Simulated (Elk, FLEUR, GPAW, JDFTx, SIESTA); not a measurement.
**Fitting the PBEsol energy curve of Bi**

```cif
data_structure
_symmetry_space_group_name_H-M 'P 1'
_symmetry_Int_Tables_number 1
_cell_length_a 3.4319
_cell_length_b 3.4319
_cell_length_c 3.4319
_cell_angle_alpha 109.471
_cell_angle_beta 109.471
_cell_angle_gamma 109.471
_cell_volume 31.12
loop_
_atom_site_label
_atom_site_type_symbol
_atom_site_fract_x
_atom_site_fract_y
_atom_site_fract_z
_atom_site_occupancy
Bi1 Bi 0.00000 0.00000 0.00000 1
```

This isn't the form of Bi at room conditions, which is rhombohedral.

The cell was scaled at fixed shape and fractions and run with SIESTA, files PseudoDojo sr-pbesol-0.4.1-standard, DZP (energy shift 0.003 Ry; two zetas on semicore shells); PBEsol, k mesh 9 × 9 × 9 on the cell of 1 atom, fermi-dirac occupations of 0.05 eV, no spin polarisation, no spin-orbit coupling. Energies are those that the program minimises, any entropy of the smearing included. For a metal such a mesh isn't converged to the digits shown.

```tsv
V (Å³/atom)	energy over the lowest row (meV/atom)
29.2499	12.69
29.8722	?
30.4946	0.00
31.1169	1.25
31.7393	6.99
32.3616	16.60
32.9839	29.49
```

Q: Fit the third-order Birch-Murnaghan form, give V0, B0 and B′, and predict the energy left open.

A: With y = (V0/V)^(2/3), E = E0 + (9 V0 B0/16) [(y - 1)³ B′ + (y - 1)² (6 - 4y)]. Least squares through the rows shown give V0 = 30.6252 Å³/atom, E0 = -0.15 meV, B0 = 60.74 GPa (1 eV/Å³ = 160.218 GPa) and B′ = 5.04, with a largest miss of 0.05 meV. At V = 29.8722 the form with these constants gives 3.54 meV; the run gave 3.54 meV an atom. Other set-ups at this level, from all their volumes (Å³/atom, GPa): Elk, all-electron APW+lo, large basis: V0 30.083, B0 60.42; FLEUR, all-electron, FLAPW: V0 30.072, B0 60.43; GPAW, PAW data sets generated for this functional: V0 29.980, B0 59.69; JDFTx, PseudoDojo-SR-PBEsol-0.4.1-standard: V0 30.080, B0 60.58.

Wall time of the runs, where recorded: PBEsol equation of state in GPAW, 32 s on one thread of Intel Xeon 6975P-C (Granite Rapids). The hosts were shared with other jobs.
